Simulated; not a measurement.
The system is In2Se3.

```
CELL_PARAMETERS angstrom
3.97541 0.00000 0.00000
1.98610 3.44403 0.00000
0.01644 0.02833 9.86408
ATOMIC_POSITIONS crystal
In 0.66685 0.66583 0.18963
In 0.33315 0.33417 0.81037
Se 0.66656 0.66882 0.67635
Se 0.33344 0.33118 0.32365
Se 0.00000 0.00000 0.00000
```

The cell comes from a database or a generator and needn't be the stable form of this composition.

```yaml
Program: an electronic-structure code
Task: relaxation of cell and atoms
Functional: LDA
Potentials_or_basis: built-in PAW
Cutoff: "420 eV (not typed: the program's choice for these potentials)"
k_mesh: 8 × 8 × 3
Occupations: fermi-dirac, width 0.05 eV
Spin: no spin polarisation
```

At the start: volume 27.01 Å³/atom.

Task: How do energy, volume and symmetry change on relaxing?

Result: It ends after 7 steps and the volume is 24.41 Å³/atom (-9.6 %); space group P-3m1 (No. 164, to 0.05 Å).

The path:
```
step  energy change (eV)  largest force (eV/Å)  volume (Å³)
   1              0.0000                0.1362       135.05
   2             -0.0490                0.1691       121.75
   3             -0.0887                0.0160       123.88
   4             -0.0969                0.0239       122.34
   5             -0.0972                0.0148       122.08
   6             -0.0972                0.0004       122.06
   7             -0.0950                0.0006       122.06
```

Final structure:
```
In Se
1.0
     3.91628    0.00085   -0.00299
     1.95729    3.39219   -0.00600
     0.00879    0.01498    9.18888
In Se
2 3
Cartesian
  3.9171 2.2645 1.8176
  1.9652 1.1436 7.3623
  3.9221 2.2729 6.0257
  1.9602 1.1351 3.1541
  0.0000 0.0000 0.0000
```

Caveat: the plane-wave basis is chosen anew once the cell has moved, so the energies of steps on either side of that aren't comparable; the PAW data sets come from PBE, with cores solved anew for the run's functional, which leaves a small shift of forces and pressure.

The LDA cell relaxation behind this (5 atoms in its input) took 4.4 min of wall time on 2 threads of Intel Xeon at 2.5 GHz (Skylake/Cascade Lake), with a peak memory of 0.74 GiB. The command was `dft run input.yaml --threads 2 --pin off --max-ram 5632MiB --backend cpu --events-out ev --progress --plain --runs-dir out`. The host was shared, and the program was a development build.
